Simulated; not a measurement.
**LuAs: relaxation of cell and atoms with revPBE+D3(BJ)**

Crystal: LuAs.

```xyz
2
Lattice="0.0000 2.8382 2.8382 2.8382 0.0000 2.8382 2.8382 2.8382 0.0000" Properties=species:S:1:pos:R:3 pbc="T T T"
Lu    2.8382    2.8382    2.8382
As    0.0000    0.0000    0.0000
```

The cell is a database's computed one.

```yaml
Program: an electronic-structure code
Task: relaxation of cell and atoms
Functional: revPBE
Dispersion: D3(BJ)
Potentials_or_basis: all-electron LAPW, scalar-relativistic
Basis_error_allowed: 0.001 eV/atom
k_mesh: 8 × 8 × 8
Occupations: fermi-dirac, width 0.05 eV
Spin: no spin polarisation
```

The relaxed volume is 21.98 Å³/atom. The relaxed cell is a = 3.961 Å, b = 3.961 Å, c = 3.961 Å, α = 60.00°, β = 60.00°, γ = 60.00°. The space group after relaxing (to 0.05 Å) is Fm-3m (No. 225) and the energy gained by relaxing is 9.0 meV/atom. The ionic steps are 4 and the pressure after relaxing is 0.0 GPa.

Step by step:
```csv
step,energy change (eV),largest force (eV/Å),volume (Å³)
1,0.0000,0.0000,45.73
2,-0.0179,0.0000,44.07
3,-0.0179,0.0000,43.95
4,-0.0179,0.0000,43.95
```

Final structure:
```xyz
2
Lattice="0.0000 2.8011 2.8011 2.8011 0.0000 2.8011 2.8011 2.8011 0.0000" Properties=species:S:1:pos:R:3 pbc="T T T"
Lu    2.8011    2.8011    2.8011
As    0.0000    0.0000    0.0000
```

Run time: 24 s on 1 thread of Intel(R) Xeon(R) Platinum 8488C (Sapphire Rapids), with other jobs on the host, peak memory 0.44 GiB.

Spin-orbit coupling is left out, which matters for the levels of Lu.
